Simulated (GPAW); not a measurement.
Wanted: an ASE script for a GPAW 26.7.0 run.

* Task: relaxation of cell and atoms
* Functional: LDA
* Potentials or basis: the program's PAW data sets (release 1.2.1) made for this functional
* Cutoff: 800 eV
* Basis: pw
* k mesh: 7 × 7 × 4
* Occupations: fermi-dirac, width 0.05 eV
* Spin: no spin polarisation
* Target pressure: 20 GPa
* Maxiter: 150
* Optimizer: BFGS
* Fmax: 0.02 eV/Å
* Max steps: 60
* Target pressure: 20 GPa
* Convergence: density=1e-05 forces=0.0001

The structure of TaN lies in TaN.xyz:

```xyz
4
Lattice="2.9217699809 0.0000000000 0.0000000000 -1.4608849905 2.5303270275 0.0000000000 0.0000000000 0.0000000000 5.9165150000" Properties=species:S:1:pos:R:3 pbc="T T T"
Ta     0.0000000000      0.0000000000      2.9582575000
Ta     0.0000000000      0.0000000000      0.0000000000
N     -0.0000000002      1.6868846851      1.4791287500
N      1.4608849906      0.8434423424      4.4373862500
```

The cell comes from a database or a generator and needn't be the stable form of this composition.

These files were run (other wordings do the same):

run.py

```python
from ase.filters import FrechetCellFilter
from ase.io import read, write
from ase.optimize import BFGS
from ase.units import GPa
from gpaw import GPAW, PW

atoms = read('TaN.xyz')

calc = GPAW(mode=PW(800),
            xc='LDA',
            kpts={'size': (7, 7, 4), 'gamma': True},
            occupations={'name': 'fermi-dirac', 'width': 0.05},
            nbands=34,
            convergence={'density': 1e-05, 'forces': 0.0001},
            maxiter=150,
            txt='gpaw.txt')
atoms.calc = calc
opt = BFGS(FrechetCellFilter(atoms, scalar_pressure=20 * GPa), trajectory='relax.traj', logfile='-')
done = opt.run(fmax=0.02, steps=60)
calc.write('gs.gpw')
write('result.traj', atoms)
print('Converged:', done)
print('Cell:', atoms.cell.cellpar().round(4))
print('Volume:', round(atoms.get_volume(), 4))
print(atoms.get_scaled_positions().round(5))
```

Potentials or basis: the program's PAW data sets (release 1.2.1) made for this functional, pw.

Command:

```sh
$ OMP_NUM_THREADS=1 python run.py
```

Results of the run:

```json
{
  "Relaxed volume": "9.85 Å³/atom",
  "Relaxed cell": "a = 2.815 Å, b = 2.815 Å, c = 5.743 Å, α = 90.00°, β = 90.00°, γ = 120.00°",
  "Space group after relaxing (to 0.05 Å)": "P6_3/mmc (No. 194)",
  "Energy change on relaxing (the enthalpy is what falls)": "-2.0 meV/atom",
  "Ionic steps": "6",
  "Pressure after relaxing": "20.0 GPa",
  "Band gap on the k mesh": "none (metal or under the smearing width)"
}
```

Caveat: the real-space grid changes only in steps as the cell moves.

Wall time 3.2 min on 1 thread of Arm Neoverse V1, with other jobs on the host, peak memory 0.36 GiB.
